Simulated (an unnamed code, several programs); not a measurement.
An 8-atom cell of CaSnF6 (R-3) from a materials database, relaxed with r2SCAN in the unnamed code (plane waves, PAW): the symmetry is R-3 (No. 148, trigonal); conventional cell a = 5.640 Å, c = 14.741 Å, 16.92 Å³ an atom. Around Ca lie 6 F at 2.25 Å; around Sn lie 6 F at 1.97 Å; around F lie 1 Sn at 1.97 Å and 1 Ca at 2.25 Å. The cell was then scaled with its shape and fractional coordinates held, which makes it stiffer than a relaxed compression. Calculated for a static, non-magnetic cell.

| V (Å³/atom) | E (meV/atom) |
| --- | --- |
| 15.903 | 19.76 |
| 16.918 | 0.00 |
| 17.425 | 3.99 |
| 17.933 | 15.36 |

**Question.** Pass a cubic E = c₀ + c₁u + c₂u² + c₃u³, with u = V − 17.045 Å³, through these points.

**Answer.** c₀ = 0.23, c₁ = +3.934, c₂ = 16.357, c₃ = -1.8050 (meV and Å³).

**Question.** Where is the minimum, and what bulk modulus follows?

**Answer.** dE/du = 0 at u = -0.118, so V₀ = 16.93 Å³. B = V₀ d²E/dV² = 16.93 × (2c₂ + 6c₃u) = 16.93 × 33.992 = 575 meV/Å³, and 1 meV/Å³ is 0.16022 GPa: 92 GPa. A third-order Birch-Murnaghan fit to all five points gives 16.92 Å³ and 91 GPa.

**Question.** Predict the energy and the pressure at the withheld volume, 16.410 Å³.

**Answer.** With u = -0.635: E ≈ 4.79 meV and P = −dE/dV ≈ +3.05 GPa. The run gives 4.72 meV and, from its stress, +3.03 GPa.

Cost: 5 of the runs behind this (r2SCAN single point; inputs of 8 atoms) took 6.2 to 6.6 s of wall time each (median 6.5 s), on 2 threads of Arm Neoverse V1. Launch command: `dft run input.yaml --threads 2 --pin off --max-ram 3686MiB --backend cpu --events-out ev --progress --plain --runs-dir out`. The hosts were shared with other jobs. The unnamed code was a development build.
